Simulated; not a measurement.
TiPd:

```
Pd Ti
1.0
     3.18000    0.00000    0.00000
     0.00000    3.18000    0.00000
     0.00000    0.00000    3.18000
Pd Ti
1 1
Direct
  0.00000 0.00000 0.00000
  0.50000 0.50000 0.50000
```

Program: an electronic-structure code. Alike in all runs: task band structure; potentials or basis all-electron LAPW, scalar-relativistic; no spin polarisation; cell as given; cutoff (eV) 253; smearing fermi-dirac 0.05 eV; basis error allowed 0.001 eV/atom.

**Question.** Order these runs on this cell by their pressure, lowest first.
A. level PBEsol; k mesh 6 × 6 × 6
B. level LDA; k mesh 8 × 8 × 8
C. level BLYP; k mesh 8 × 8 × 8
D. level r2SCAN; k mesh 8 × 8 × 8

**Answer.** B (-11.5 GPa), A (-7.3 GPa), D (-3.5 GPa), C (5.7 GPa).

Caveats: the k mesh is thin for a metal, which can move the energy by tens of meV per atom (some runs).

Not every run made on this cell is shown here.

Cost: 4 timed runs behind this (inputs of 2 atoms) took 11 to 20 s of wall time each, on one thread of Arm Neoverse V1. For example: PBEsol band structure, 11 s; r2SCAN band structure, 20 s. This isn't a like-for-like benchmark. The hosts were shared, and the program was a development build.
